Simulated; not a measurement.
SnAu: a faulty run and its cure

Intended: SnAu, r2SCAN, plane waves and PAW. The input:

```yaml
crystal:
  lattice:
    - [4.3139984447, 0.0, 0.0]
    - [-2.1569992223, 3.736032245, 0.0]
    - [0.0, 0.0, 5.512]
  atoms:
    - { symbol: Sn, position: [0.3333333333, 0.6666666667, 0.25] }
    - { symbol: Sn, position: [0.6666666667, 0.3333333333, 0.75] }
    - { symbol: Au, position: [0.0, 0.0, 0.0] }
    - { symbol: Au, position: [0.0, 0.0, 0.5] }
basis:
  ecutwfc: 500
kpoints:
  mp_grid: { grid: [1, 1, 1] }
hamiltonian:
  xc: r2scan
scf:
  occupations: { method: gaussian, width: 0.1 }
output:
  forces: true
  stress: true
  eigenvalues: true
```

Command:

```bash
dft run input.yaml --threads 1 --pin off --max-ram 2560MiB --backend cpu --events-out ev --progress --plain --runs-dir out
```

Output, shortened (HF is the Harris–Foulkes energy, dr2 the density residual in eV):

```text
Pseudopotential: Sn, paw, valence charge 14, recommended cutoff 500 eV (meta_gga)
Pseudopotential: Au, paw, valence charge 19, recommended cutoff 500 eV (meta_gga)
Crystal: 4 atoms, lattice volume = 88.838 Å³
Basis set: ecut = 500 eV, 2247 PW (Γ), exchange–correlation on 128×128×180 points (64 copies of the dense FFT grid, shifted against one another)
Bands: 40, of which v1, the nominal top of the filled ones, is band 33 counted from 1 (32 counted from 0)
Symmetry: 24 space group operations
Space group: P63/mmc (ITA 194), of the structure as read, at distance tolerance 4.5e-5 Å
k-points: 1
PAW frozen core: Sn, regenerated for the run's functional (the file was generated under x = pbe(κ = 0.804, μ = 0.2195), c = pbe(β = 0.0667))
PAW frozen core: Au, regenerated for the run's functional (the file was generated under x = pbe(κ = 0.804, μ = 0.2195), c = pbe(β = 0.0667))
Initial density: superposition of atomic densities, corrected by the library's trained network
SCF iter   1: HF=-38395.032109 eV  Δρ=3.55e-2  dr2=1.00e0  dr2_τ=6.50e-2
SCF iter   2: HF=-38395.210686 eV  Δρ=2.13e-2  dr2=3.62e-1  dr2_τ=1.04e-2
SCF iter   3: HF=-38395.223613 eV  Δρ=3.87e-3  dr2=2.15e-2  dr2_τ=4.42e-3
SCF iter   4: HF=-38395.222178 eV  Δρ=1.61e-3  dr2=2.42e-3  dr2_τ=6.67e-5
SCF iter   5: HF=-38395.222723 eV  Δρ=2.75e-4  dr2=7.72e-5  dr2_τ=9.38e-6
SCF iter   6: HF=-38395.222793 eV  Δρ=7.90e-5  dr2=5.06e-6  dr2_τ=4.23e-7
SCF iter   7: HF=-38395.222795 eV  Δρ=2.34e-5  dr2=4.86e-7  dr2_τ=2.47e-8
SCF iter   8: F=-38395.222795 eV  HF=-38395.222795 eV  Δρ=5.85e-6  dr2=2.64e-8  dr2_τ=1.76e-9
SCF 1 converged in 8 iterations: F = -38395.222795 eV  dr2 = 2.64e-8
SCF converged after 8 iterations
Free energy (F): -38395.222795 eV
E sigma→0 (E₀):  -38395.222795 eV
Fermi energy:    16.825287 eV
--- Forces (eV/Å), atoms counted from 1 ---
  atom   1  Sn     0.00000000     0.00000000     0.00000000
  atom   2  Sn     0.00000000    -0.00000000     0.00000000
  atom   3  Au    -0.00000000    -0.00000000     0.00000000
  atom   4  Au     0.00000000    -0.00000000     0.00000000
--- Stress (GPa, compression-positive) ---
        6.615499      -0.000000       0.000000
        0.000000       6.615499       0.000000
        0.000000       0.000000      39.410426
  P = ⅓ Tr σ = 17.5471 GPa (175.471 kbar)
```

Question: What is the cause?
A. Starting moments without spin polarisation
B. An unconverged density accepted at the iteration limit
C. A smearing that washes the moments out
D. One k-point for a metal
E. Lattice vectors in bohr read as angstrom

Answer: D. One point can't sample a Fermi surface. The cure is a converged mesh.

Mended input, as a difference:

```diff
 kpoints:
-  mp_grid: { grid: [1, 1, 1] }
+  mp_grid: { grid: [12, 12, 8] }
```

Result of the mended run: no gap, a pressure of 3.44 GPa. The faulty run's energy lay 2.39 eV per atom higher.

The mended run took 43 s on 1 thread of Intel(R) Xeon(R) Platinum 8259CL CPU @ 2.50GHz (Skylake/Cascade Lake) (shared host), peak memory 0.79 GiB.